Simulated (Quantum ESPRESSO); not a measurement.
TbN under changes of volume

One of the cells (15.005 Å³/atom); the others are scaled copies at fixed shape and fractional positions:

```
Tb N
1.0
     0.00000    2.46650    2.46650
     2.46650    0.00000    2.46650
     2.46650    2.46650    0.00000
Tb N
1 1
Direct
  0.00000 0.00000 0.00000
  0.50000 0.50000 0.50000
```

```yaml
Program: Quantum ESPRESSO 7.5
Functional: PBE
Potentials_or_basis: SSSP 1.3 efficiency PBE
Cutoff: 816 eV
Density_cutoff: 6531 eV
k_mesh: 9 × 9 × 9
Occupations: fermi-dirac, width 0.05 eV
Spin: collinear spin, ferromagnetic start
Starting_moments: "[6.0, 0.0] μB"
```

| volume (Å³/atom) | energy over the lowest point (meV/atom) | pressure (GPa) | moment (μB per cell) |
| --- | --- | --- | --- |
| 14.105 | ? | ? | ? |
| 14.405 | 4.06 | 3.5 | 6.06 |
| 14.705 | 0.00 | 0.3 | 6.06 |
| 15.005 | 1.54 | -2.5 | 6.05 |
| 15.305 | 8.10 | -5.0 | 6.04 |
| 15.605 | 19.21 | -7.3 | 6.04 |
| 15.906 | 34.40 | -9.4 | 6.04 |

**Question.** What does the run at 14.105 Å³/atom give?

**Answer.** Energy over the lowest point 14.31 meV/atom; pressure 7.0 GPa; moment 6.07 μB per cell.

Worked out: A Birch-Murnaghan fit of order 3 (a polynomial in V^(-2/3)) to the other rows has its minimum at 14.77 Å³/atom with B0 = V·E''(V) = 144 GPa and B' = 4.3. It gives 14.37 meV/atom at 14.105 Å³/atom, against the run's 14.31, and -dE/dV = 7.3 GPa, against 7.0. A straight line through the other rows of the moment, of slope -0.0162 μB per Å³/atom, extrapolates to 6.07 μB, against the run's 6.07.

Energies are extrapolated to zero smearing.

Caveats: the magnetic or orbital state may not be the lowest; without U or exact exchange the f levels are misplaced, which can close gaps and shift moments and volumes.

Timing: 7 timed runs behind this (PBE single point; inputs of 2 atoms) took 99 s to 2.5 min of wall time each (median 2.3 min), on one thread of Arm Neoverse V1. Launch command: `OMP_NUM_THREADS=1 pw.x -in pw.in > pw.out`. The hosts were shared with other jobs, which can slow a run.
